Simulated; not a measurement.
Crystal: BaO2.

```
Ba O
1.0
    -1.90080    1.90080    3.38930
     1.90080   -1.90080    3.38930
     1.90080    1.90080   -3.38930
Ba O
1 2
Direct
  0.00000 0.00000 0.00000
  0.60930 0.60930 0.00000
  0.39070 0.39070 0.00000
```

Base run:

| Item | Value |
| --- | --- |
| Program | unnamed code |
| Functional | HSE06 form with a typed share of exact exchange |
| Potentials or basis | built-in PAW |
| Cutoff | 420 eV (not typed: the program's choice for these potentials) |
| k mesh | 6 × 6 × 6 |
| Occupations | fermi-dirac, width 0.05 eV |
| Spin | no spin polarisation |

Its results: band gap on the k mesh 5.47 eV, direct; pressure -2.5 GPa; largest force 1.397 eV/Å.

Question: After a change of settings the same cell gave: band gap on the k mesh 4.46 eV, direct; pressure -0.9 GPa; largest force 0.969 eV/Å. Which change was it?
A. functional from HSE06 form with a typed share of exact exchange to r2SCAN; cutoff from 420 eV (not typed: the program's choice for these potentials) to 500 eV (not typed: the program's choice for these potentials)
B. functional from HSE06 form with a typed share of exact exchange to HSE06
C. share of exact exchange from 0.5 to 0.35
D. functional from HSE06 form with a typed share of exact exchange to PBE0

Answer: C.

Caveats: spin-orbit coupling is left out, which moves the levels of the heavy elements; the PAW data sets come from PBE, with cores solved anew for the run's functional, which leaves a small shift of forces and pressure; the thresholds are loose for stress; forces of over 1 eV/Å show positions far from the minimum, so gaps and moduli don't describe the material at rest (some runs).

Run times: 16 timed runs behind this (inputs of 3 atoms) took 0.78 to 44 s of wall time each (median 5.5 s), on 1 to 2 threads of Arm Neoverse V2 or Intel Xeon at 2.3 GHz. Of these: PBE band structure, 6.5 s on one thread. Launch command of the longest: `dft run input.yaml --threads 2 --pin off --max-ram 5632MiB --backend cpu --events-out ev --progress --plain --runs-dir out`. The hosts were shared with other jobs. The program was a development build.
